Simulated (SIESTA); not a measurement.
The system is P2Ru.

```
Ru P
1.0
     5.11690    0.00000    0.00000
     0.00000    5.89150    0.00000
     0.00000    0.00000    2.87090
Ru P
2 4
Direct
  0.50000 0.50000 0.50000
  0.00000 0.00000 0.00000
  0.33830 0.87270 0.50000
  0.66170 0.12730 0.50000
  0.83830 0.62730 0.00000
  0.16170 0.37270 0.00000
```

Base run:

- Program: SIESTA 5.4.2
- Functional: BLYP
- Potentials or basis: PseudoDojo 0.4 standard (PBE files)
- Basis: DZP (energy shift 0.003 Ry; two zetas on semicore shells)
- Grid cutoff: 800 Ry
- Energy shift: 0.003 Ry
- k mesh: 5 × 5 × 9
- Occupations: fermi-dirac, width 0.05 eV
- Spin: no spin polarisation

Its results: band gap on the k mesh 0.68 eV, indirect (least direct gap 1.04 eV); pressure 17.8 GPa; largest force 0.212 eV/Å.

Task: The run is repeated on the same cell with these changes: functional from BLYP to vdW-DF-cx. What comes out?

Result: Band gap on the k mesh 0.65 eV, indirect (least direct gap 1.01 eV); pressure 4.3 GPa; largest force 0.186 eV/Å.

Caveats: the potentials were made for another functional, which shifts forces and pressure; the mesh misses the band edges, which the band path finds closer together; the basis of atomic orbitals isn't converged, which shifts pressures, moduli and gaps.

Wall times with 6 atoms in the input: BLYP band structure, 7.2 min; vdW-DF-cx band structure, 12 min. They ran on one thread of Intel Xeon at 2.5 GHz (Skylake/Cascade Lake). Launch command of the longer: `siesta P2Ru.fdf > P2Ru.out 2>&1`. Each time covers all that its run computed. The hosts were shared with other jobs, which can slow a run.
